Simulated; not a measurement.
Runs of the program on HfPd. The structure is cubic, space group Pm-3m (No. 221). The conventional cell has a = 3.306 Å, b = 3.306 Å, c = 3.306 Å, α = 90.00°, β = 90.00°, γ = 90.00°. Hf (site symmetry m-3m) has 8 Pd at 2.86 Å as nearest neighbours. Around Pd (site symmetry m-3m) lie 8 Hf at 2.86 Å. The cell comes from a database or a generator and needn't be the stable form of this composition.

| task | level | cell | k mesh | cutoff (eV) | smearing | basis error allowed | gap on the mesh (eV) | pressure (GPa) |
| --- | --- | --- | --- | --- | --- | --- | --- | --- |
| band structure | BLYP | as given | 8 × 8 × 8 | 255 | fermi-dirac 0.05 eV | 0.001 eV/atom | - | 9.9 |
| single point | PBE | as given | 6 × 6 × 6 | 225 | fermi-dirac 0.06 eV | 0.003 eV/atom | none | (a) |
| single point | PBE | as given | 8 × 8 × 8 | 255 | gaussian 0.023 eV | 0.001 eV/atom | none | 3.9 |
| elastic constants | LDA | as given | 6 × 6 × 6 | 275 | fermi-dirac 0.05 eV | 0.001 eV/atom | none | -7.5 |
| relaxation of cell and atoms | PBEsol+D4 | relaxed | 8 × 8 × 8 | - | fermi-dirac 0.05 eV | 0.001 eV/atom | - | 0.0 |

Alike in all rows: potentials or basis all-electron LAPW, scalar-relativistic; no spin polarisation.

Task: Fill in the values left out.

Result: (a) 3.6.

Caveats: the k mesh is thin for a metal, which can move the energy by tens of meV per atom (some runs); spin-orbit coupling is left out, which moves the levels of the heavy elements (some runs); a metal's response needs a denser mesh (some runs); the cell is more than 3 GPa from zero pressure, which shifts response properties (some runs); the elastic tensor has a negative eigenvalue, so either the cell is unstable as it stands or the mesh is too thin (some runs).

A k mesh can miss the band edges, and the runs leave out spin-orbit coupling on Hf, Pd.

A gap of «none» marks a metal or a gap under the smearing width.

The runs don't all hold the same shells in valence.

Wall times with 2 atoms in the input: PBE single point (2 runs), 8 to 18 s each; BLYP band structure, 25 s; PBEsol+D4 cell relaxation, 61 s; LDA elastic-constant run, 1.7 min. They ran on one thread of Arm Neoverse V2. Launch command: `dft run input.yaml --threads 1 --pin off --max-ram 3072MiB --backend cpu --events-out ev --progress --plain --runs-dir out`. Each time covers all that its run computed. The hosts were shared with other jobs. The program was a development build.
